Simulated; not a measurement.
**Ta: a jump of Sb**

These are results of DFT PBE, scalar-relativistic, plane waves, PAW, not measurements. Settings: 420 eV cutoff, 4×4×4 k-mesh, shifted by half a step, Gaussian smearing of 0.10 eV, no spin polarisation.

Host crystal, relaxed:

```
CELL_PARAMETERS angstrom
-1.65953 1.65953 1.65953
1.65953 -1.65953 1.65953
1.65953 1.65953 -1.65953
ATOMIC_POSITIONS crystal
Ta 0.00000 0.00000 0.00000
```

In a supercell of 16 host sites, Sb trades places with a neighbouring Ta vacancy, moving 2.50 Å between the relaxed ends. Climbing-image nudged elastic band at fixed cell with images 0 (start) to 6 (end), the path measured over all atoms, converged to 0.05 eV/Å; the order of the saddle wasn't checked, and the small cell leaves errors of about a tenth of an eV.

Supercell rows in host cell vectors: 0 2 2; 2 0 2; 2 2 0. Sb was set at (0.000, 0.000, 0.000) of the host cell.

At the relaxed start Sb has 3 Ta at 2.88 Å, 3 Ta at 2.98 Å, 1 Ta at 3.06 Å, 3 Ta at 3.18 Å.

A cell with an odd number of electrons and no spin polarisation is a metal by construction and may be lower with spin. Spin-orbit coupling is left out, which matters for the bands and energies of heavy elements.

(1) How high is the barrier, and where does the atom pass?

Results:

(1) 0.65 eV at image 3, where Sb has 6 Ta at 2.80 Å.

Cost: 1 run of about 64 core-minutes, on Arm Neoverse V1 (shared hosts).